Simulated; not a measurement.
**LDA, PBE, PBEsol and r²SCAN on AgO**

```
Ag O
1.0
     0.00000    2.40800    2.40800
     2.40800    0.00000    2.40800
     2.40800    2.40800    0.00000
Ag O
1 1
Direct
  0.00000 0.00000 0.00000
  0.75000 0.75000 0.75000
```

Atom numbers follow the list: Ag1, O2.

The cell comes from COD entry 7109246, which wasn't checked; take it as a given geometry.

One fixed cell is solved with several functionals by frozen-core PAW, scalar-relativistically. A positive pressure means that the functional wants a larger cell.

The PAW files were made with PBE; their cores are remade for each functional.

Sampling and basis: a Γ-centred 9×9×9 k mesh, Fermi–Dirac smearing of 0.02 eV, cutoff 420 eV, no spin polarisation.

Cutoffs: PBE 420 eV, LDA 420 eV, PBEsol 420 eV, r²SCAN 500 eV.

```csv
setting,P (GPa),"lowest level at Γ above −25 eV, from the valence-band top or, without a gap, the Fermi level (eV)"
PBE,17.88,-18.45
LDA,?,-18.18
PBEsol,10.92,-18.39
r²SCAN,?,-19.50
```

(1) Give the missing entry: row "r²SCAN", column "P (GPa)".

(2) Fill in "P (GPa)" for the row "LDA".

## Answers

(1) 14.08.

(2) 5.69.

Run times: 4 timed runs behind this (inputs of 2 atoms) took 1.5 to 18 s of wall time each, on one thread of AMD EPYC 9R45 (Zen 5), where recorded. Some hosts were shared, so the times are rough. The program was a development build.
